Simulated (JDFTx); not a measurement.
**GaAs in JDFTx: convergence with n bands**

Input of the first run (n bands 15); the others differ in this setting and in those tied to it:

GaAs.in

```
lattice \
    0.0000000000     5.3419722954     5.3419722954 \
    5.3419722954     0.0000000000     5.3419722954 \
    5.3419722954     5.3419722954     0.0000000000
coords-type Cartesian
ion As     8.1416999754     8.1897456742     8.1869251129 1
ion Ga     0.0450648783     0.1077422392     0.0696112410 1

ion-species pseudo/As.upf
ion-species pseudo/Ga.upf
elec-cutoff 42 336
elec-ex-corr gga-PBE
kpoint-folding 4 4 4
elec-smearing Fermi 0.0018374661
elec-n-bands 15
electronic-SCF nIterations 100 energyDiffThreshold 1e-09
electronic-minimize nIterations 30 energyDiffThreshold 1e-7
converge-empty-states yes
forces-output-coords Cartesian

dump-name run.$VAR
dump End Ecomponents EigStats BandEigs Kpoints Forces Stress
```

Potentials or basis: PseudoDojo-SR-PBE-0.5-standard.

Launch:

```console
$ jdftx -c 1 -i GaAs.in -o GaAs.out
```

The cell isn't the ideal one: atoms moved at random, drawn with an rms of 0.1 Å.

Hardware: 1 thread of Intel(R) Xeon(R) Platinum 8488C (Sapphire Rapids), with other jobs on the host.

```
n bands  energy less the tightest run, at zero smearing (meV/atom)  SCF cycles  CPU time (s)  peak memory (GiB)
     15                                                       0.00          16            96               0.17
     16                                                       0.00          15           100               0.17
     17                                                       0.00          14           110               0.18
     18                                                       0.00          14            97               0.17
     20                                                       0.00          13           120               0.18
     24                                                       0.00          12           110               0.18
     30                                                       0.00          11           140                0.2
```

Against the tightest run, the energy stays within 1 meV/atom from 15 on. The tightest run that finished is the yardstick and may itself not be fully converged.

Caveat, for the tightest run too: the k mesh is coarse (spacing up to 0.48 Å⁻¹), so the values aren't converged.
